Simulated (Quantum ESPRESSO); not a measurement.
## Cu3Pt: Wannier functions under several settings

```
CELL_PARAMETERS angstrom
3.71000 0.00000 0.00000
0.00000 3.71000 0.00000
0.00000 0.00000 3.71000
ATOMIC_POSITIONS crystal
Pt 0.00000 0.00000 0.00000
Cu 0.50000 0.50000 0.00000
Cu 0.50000 0.00000 0.50000
Cu 0.00000 0.50000 0.50000
```

All runs used Quantum ESPRESSO 7.5; potentials PseudoDojo 0.4.1 SR PBEsol standard; k mesh 6 × 6 × 6; given cell; no spin polarisation; cutoff 1252 eV; occupations fermi-dirac, width 0.05 eV.

| level | start | Wannier mesh | spread a function (Å²) | RMS miss of the bands (meV) |
| --- | --- | --- | --- | --- |
| PBEsol | atomic projections with disentanglement | 3 × 3 × 3 | ? | ? |
| PBEsol | atomic projections with disentanglement, not minimised | 3 × 3 × 3 | 1.20 | 61 |
| PBEsol | SCDM with an erfc weight | 3 × 3 × 3 | 1.50 | 103 |

Task: What stands in the row left open?

Result: Spread a function 0.84 Å²; RMS miss of the bands 35 meV.

Caveats: the Wannier minimisation didn't converge (some runs).

For the row left open. Caveat: the Wannier minimisation didn't converge.

Time and hardware: 3 timed runs behind this (inputs of 4 atoms) took 9.3 to 11 min of wall time each, on one thread of Intel Xeon Platinum 8259CL (Skylake/Cascade Lake). The hosts were shared, so the times are rough.
